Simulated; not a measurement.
ThGa2, one cell by several methods

```
Th Ga
1.0
    -2.11850    2.11850    7.33500
     2.11850   -2.11850    7.33500
     2.11850    2.11850   -7.33500
Th Ga
2 4
Direct
  0.00000 0.00000 0.00000
  0.75000 0.25000 0.50000
  0.41300 0.41300 0.00000
  0.16300 0.66300 0.50000
  0.33700 0.83700 0.50000
  0.58700 0.58700 0.00000
```

Atom numbers follow the list: Th1, Th2, Ga3, Ga4, Ga5, Ga6.

Conventional cell: a = 4.237 Å, b = 4.237 Å, c = 14.670 Å, α = 90.00°, β = 90.00°, γ = 90.00°. Th (atom 1) is surrounded by 12 Ga at 3.19 to 3.26 Å. Ga (atom 3) is surrounded by 3 Ga at 2.39 to 2.55 Å.

The cell is COD entry 1523840, as deposited and not checked against the literature; nothing was relaxed.

No spin–orbit coupling, which matters for the heavy atoms here.

Levels of theory: DFT, PBE, PAW with the program's default frozen-core files, scalar-relativistic; DFT, PBE, all-electron PAW with datasets made for the crystal, scalar-relativistic; DFT, PBE, all-electron LAPW, scalar-relativistic.

For PAW: a Γ-centred 7×7×9 k mesh, Fermi–Dirac smearing of 0.03 eV, cutoff 420 eV, no spin polarisation; this mesh doesn't keep the crystal's whole symmetry, which leaves small spurious terms. The crystal-made all-electron datasets (AE datasets) take a cutoff of 320 eV at this cell. LAPW targets a basis error of 1 meV/atom. The runs share mesh, smearing and spin set-up. Plane-wave (PAW) pressures include the program's estimate of the Pulay term.

Stress and pressure are positive in compression.

Levels count from the Fermi level.

```json
{"quantity": "pressure (GPa)", "PAW": "2.39", "AE datasets": "2.45", "LAPW": "2.45"}
{"quantity": "stress xx (GPa)", "PAW": "2.99", "AE datasets": "3.05", "LAPW": "3.06"}
{"quantity": "stress zz (GPa)", "PAW": "1.19", "AE datasets": "1.25", "LAPW": "1.25"}
{"quantity": "force on Ga3, z (eV/Å)", "PAW": "0.893", "AE datasets": "0.893", "LAPW": "0.893"}
{"quantity": "highest filled level at P (eV)", "PAW": "-0.897", "AE datasets": "-0.898", "LAPW": "-0.898"}
{"quantity": "lowest empty level at P (eV)", "PAW": "1.105", "AE datasets": "1.113", "LAPW": "1.113"}
{"quantity": "highest filled level at S (eV)", "PAW": "-0.255", "AE datasets": "-0.256", "LAPW": "-0.256"}
{"quantity": "lowest empty level at S (eV)", "PAW": "0.310", "AE datasets": "0.311", "LAPW": "0.311"}
{"quantity": "highest filled level at Γ (eV)", "PAW": "-0.763", "AE datasets": "-0.765", "LAPW": "-0.765"}
{"quantity": "lowest empty level at Γ (eV)", "PAW": "0.022", "AE datasets": "0.024", "LAPW": "0.024"}
```

PAW's pressure differs from the LAPW value by -0.06 GPa.

Timing: 3 timed runs behind this (inputs of 6 atoms) needed 60 s to 4.2 min of wall time each, on 2 threads (processor not recorded). The program was a development build.
